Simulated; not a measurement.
# NaMnSe₂ (P3m1): couplings from the magnetic force theorem

```yaml
crystal:
  lattice:
    - [4.02576, 0.00000, 0.00000]
    - [-2.01288, 3.48641, 0.00000]
    - [0.00000, 0.00000, 7.23414]
  atoms:
    - { symbol: Na, position: [0.00000, 0.00000, 0.77288] }
    - { symbol: Mn, position: [0.33333, 0.66667, 0.33438] }
    - { symbol: Se, position: [0.33333, 0.66667, 0.01712] }
    - { symbol: Se, position: [0.66667, 0.33333, 0.47652] }
```

The geometry is a structure from the Materials Project, held fixed and not relaxed.

Settings: PBE, 9×9×4 k mesh, Fermi–Dirac smearing of 0.05 eV. PAW means the program on its default frozen-core files. Site moments are integrated in spheres about the atoms. Start moments (μB): Mn2 3.7, Se3 -0.2.

Site moments (μB): Na1 0.01, Mn2 3.65, Se3 -0.16, Se4 0.00. Cell moment 4.00 μB.

Couplings come from the force theorem (directions of the magnetic atoms constrained, all else relaxed) on a 9×9×4 mesh, with E = −Σ J e_i·e_j over ordered pairs of unit vectors, so positive J favours parallel moments.

```tsv
pair	count	J PAW (meV)
Mn2–Mn at 4.03 Å	6	+2.15
Mn2–Mn at 6.97 Å	6	-0.73
Mn2–Mn at 7.23 Å	2	-0.12
Mn2–Mn at 8.05 Å	6	+1.11
Mn2–Mn at 8.28 Å	12	+0.57
Mn2–Mn at 10.05 Å, set 1	6	-0.03
Mn2–Mn at 10.05 Å, set 2	6	0.00
Mn2–Mn at 10.65 Å	12	-0.01
```

Pairs at one distance with different couplings are listed as sets.

Problem. What ordering temperature follows for classical moments?

Solution. 162 K in mean field, and 128 K by Tyablikov's decoupling, from all shells, not only those listed. Mean field overestimates it as a rule, and the couplings show only that this order is stable against small turns, not that no other order lies lower.

The couplings come from one mesh, and their convergence in k wasn't tested.

The runs typed with the search for lower states off end where their start leads. These are results for the start and cell typed. The real compound can order otherwise, in a larger cell, or not at all, since semilocal functionals at zero temperature often overstate magnetism.

The run behind this (4 atoms in its input) took 4.9 min (wall time) on 2 threads of Arm Neoverse V1, with a peak memory of 2.1 GiB. The command was `dft run input.yaml --threads 2 --pin off --max-ram 6144MiB --backend cpu --events-out ev --progress --plain --runs-dir out`. The host was shared, and the program was a development build.
